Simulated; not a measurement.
TlI (started from an entry of an open crystallographic database), relaxed with r2SCAN+rVV10. Space group Cmcm (No. 63), orthorhombic; conventional cell a = 4.574 Å, b = 12.842 Å, c = 5.202 Å, 38.20 Å³ an atom. Around Tl lie 7 I at 3.32–3.85 Å; around I lie 7 Tl at 3.32–3.85 Å.

The axes x, y and z are those of this cell:
```yaml
crystal:
  lattice:
    - [2.28721, -6.42112, 0.00000]
    - [2.28721, 6.42112, 0.00000]
    - [0.00000, 0.00000, 5.20162]
  atoms:
    - { symbol: Tl, position: [0.60399, 0.39601, 0.25000] }
    - { symbol: Tl, position: [0.39601, 0.60399, 0.75000] }
    - { symbol: I, position: [0.86250, 0.13750, 0.25000] }
    - { symbol: I, position: [0.13750, 0.86250, 0.75000] }
```

Unstrained: The PBE gap is indirect, 2.008 eV (k = (-1/2, -1/2, 0.404) to k = (-1/2, -1/2, 0.383)), below the direct gap of 2.015 eV at k = (-1/2, 1/2, 0.400). Least and direct gap differ so little that the kind isn't settled. The r2SCAN gap is indirect, 2.445 eV (k = (-1/2, -1/2, 0.404) to k = (-1/2, -1/2, 0.383)), below the direct gap of 2.453 eV at k = (-1/2, 1/2, 0.400). Least and direct gap differ so little that the kind isn't settled. The HSE06 gap is indirect, 2.625 eV (k = (-1/2, -1/2, 0.404) to k = (-1/2, -1/2, 0.383)), below the direct gap of 2.633 eV at k = (-1/2, 1/2, 0.400). Least and direct gap differ so little that the kind isn't settled. Meshes: PBE 6×6×6, r2SCAN 6×6×6, HSE06 4×4×4. Strains are changes of length per length, and xy shears are angles. After each strain the atoms were relaxed again with r2SCAN+rVV10 within the symmetry that the strain leaves, so tilts or polar shifts that break it weren't tested; points keep the names that they have in the unstrained zone. The values are computed, spin-unpolarised, and not measurements.

Question: Apply biaxial +1.55 % in x and y, z held. How far does the gap move, against the unstrained cell?

Answer: PBE: the gap goes from 2.008 to 2.056 eV (+0.048 eV); the edges go from (-1/2, -1/2, 0.404) → (-1/2, -1/2, 0.383) to (-1/2, -1/2, 0.409) → (-1/2, -1/2, 0.393). r2SCAN: the gap goes from 2.445 to 2.488 eV (+0.043 eV); the edges go from (-1/2, -1/2, 0.404) → (-1/2, -1/2, 0.383) to (-1/2, -1/2, 0.409) → (-1/2, -1/2, 0.393). HSE06: the gap goes from 2.625 to 2.687 eV (+0.062 eV); the edges go from (-1/2, -1/2, 0.404) → (-1/2, -1/2, 0.383) to (-1/2, -1/2, 0.409) → (-1/2, -1/2, 0.393).

Question: Apply epitaxial +2.35 % in the xy plane, free normal strain -2.72 %. How far does the gap move, against the unstrained cell?

Answer: PBE: the gap goes from 2.008 to 2.022 eV (+0.014 eV); the edges go from (-1/2, -1/2, 0.404) → (-1/2, -1/2, 0.383) to (-1/2, -1/2, 0.396) → (-1/2, -1/2, 0.385). r2SCAN: the gap goes from 2.445 to 2.453 eV (+0.008 eV); the edges go from (-1/2, -1/2, 0.404) → (-1/2, -1/2, 0.383) to (-1/2, 1/2, 0.400) → (-1/2, -1/2, 0.385). HSE06: the gap goes from 2.625 to 2.651 eV (+0.026 eV); the edges go from (-1/2, -1/2, 0.404) → (-1/2, -1/2, 0.383) to (-1/2, 1/2, 0.400) → (-1/2, -1/2, 0.385).

Question: Estimate what xy shear, engineering strain (angle) +4.88 % does to the gap.

Answer: PBE: the gap goes from 2.008 to 2.002 eV (-0.006 eV); the edges go from (-1/2, -1/2, 0.404) → (-1/2, -1/2, 0.383) to (-1/2, -1/2, 0.406) → (-1/2, -1/2, 0.385). r2SCAN: the gap goes from 2.445 to 2.437 eV (-0.008 eV); the edges go from (-1/2, -1/2, 0.404) → (-1/2, -1/2, 0.383) to (-1/2, -1/2, 0.406) → (-1/2, -1/2, 0.385). HSE06: the gap goes from 2.625 to 2.618 eV (-0.007 eV); the edges go from (-1/2, -1/2, 0.404) → (-1/2, -1/2, 0.383) to (-1/2, -1/2, 0.406) → (-1/2, -1/2, 0.385).

Question: Apply uniaxial -3.4 % along x, other directions held. How far does the gap move, against the unstrained cell?

Answer: PBE: the gap goes from 2.008 to 1.872 eV (-0.136 eV); the edges go from (-1/2, -1/2, 0.404) → (-1/2, -1/2, 0.383) to (-1/2, -1/2, 0.404) → Γ–Σ₀ (0.74). r2SCAN: the gap goes from 2.445 to 2.263 eV (-0.182 eV); the edges go from (-1/2, -1/2, 0.404) → (-1/2, -1/2, 0.383) to (-1/2, -1/2, 0.404) → Γ–Σ₀ (0.74). HSE06: the gap goes from 2.625 to 2.460 eV (-0.165 eV); the edges go from (-1/2, -1/2, 0.404) → (-1/2, -1/2, 0.383) to (-1/2, -1/2, 0.404) → Γ–Σ₀ (0.74).

Spin-orbit coupling is left out; in compounds of Pb, Bi, Tl or Hg it can lower a gap by up to about 1 eV, split its edges or invert the bands.

Where an edge lies off the special points, it is a point of the mesh or the k point where a search put PBE's edge or least direct gap, reused for the other functionals, whose own edges may lie a little apart.

Coordinates of k points refer to the reciprocal vectors of the primitive cell of the runs.

The meshes of the hybrids are coarse, so their gaps aren't converged to the digits shown.

Wall-clock times with 4 atoms in the input: PBE single point (5 runs), 4.9 to 7.6 s each; r2SCAN single point (5 runs), 11 to 16 s each; HSE06 single point (5 runs), 2.6 to 3.8 min each. They ran on 4 threads of Arm Neoverse V1. Launch command: `dft run input.yaml --threads 4 --pin off --max-ram 4608MiB --backend cpu --events-out ev --progress --plain --runs-dir out`. The times give a sense of scale, and aren't a controlled comparison. The hosts were shared, and the program was a development build.
